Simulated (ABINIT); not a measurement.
The system is NbRu.

```xyz
2
Lattice="3.1840 0.0000 0.0000 0.0000 3.1840 0.0000 0.0000 0.0000 3.1840" Properties=species:S:1:pos:R:3 pbc="T T T"
Ru    1.5920    1.5920    1.5920
Nb    0.0000    0.0000    0.0000
```

| Item | Value |
| --- | --- |
| Program | ABINIT 10.8.3 (patched build) |
| Task | single point |
| Functional | PBEsol |
| Potentials or basis | PseudoDojo NC SR PBEsol v0.4.1 standard |
| Cutoff | 1143 eV |
| k mesh | 8 × 8 × 8 |
| Occupations | fermi-dirac, width 0.05 eV |
| Spin | no spin polarisation |

On this cell: pressure -9.4 GPa; largest force zero by symmetry; band gap on the k mesh none (metal or under the smearing width).

The same run follows on a disturbed copy (atoms moved at random, drawn with an rms of 0.05 Å):

```
Ru Nb
1.0
     3.18400    0.00000    0.00000
     0.00000    3.18400    0.00000
     0.00000    0.00000    3.18400
Ru Nb
1 1
Direct
  0.50359 0.50824 0.50945
  0.00849 0.99990 0.00095
```

Q: What changes?

A: The energy (extrapolated to zero smearing) moves by +0.7 meV/atom; pressure -9.3 GPa; largest force 0.071 eV/Å; band gap on the k mesh none (metal or under the smearing width).

Forces on the atoms (eV/Å):
```
Ru   0.027 -0.046 -0.047
Nb  -0.027  0.046  0.047
```

Timing: of two timed runs behind this (PBEsol single point; inputs of 2 atoms), the shorter took 54 s of wall time and the longer 6.7 min, on one thread of Arm Neoverse V2. Launch command: `abinit run.abi > log 2>&1`. The hosts were shared, so the times are rough.
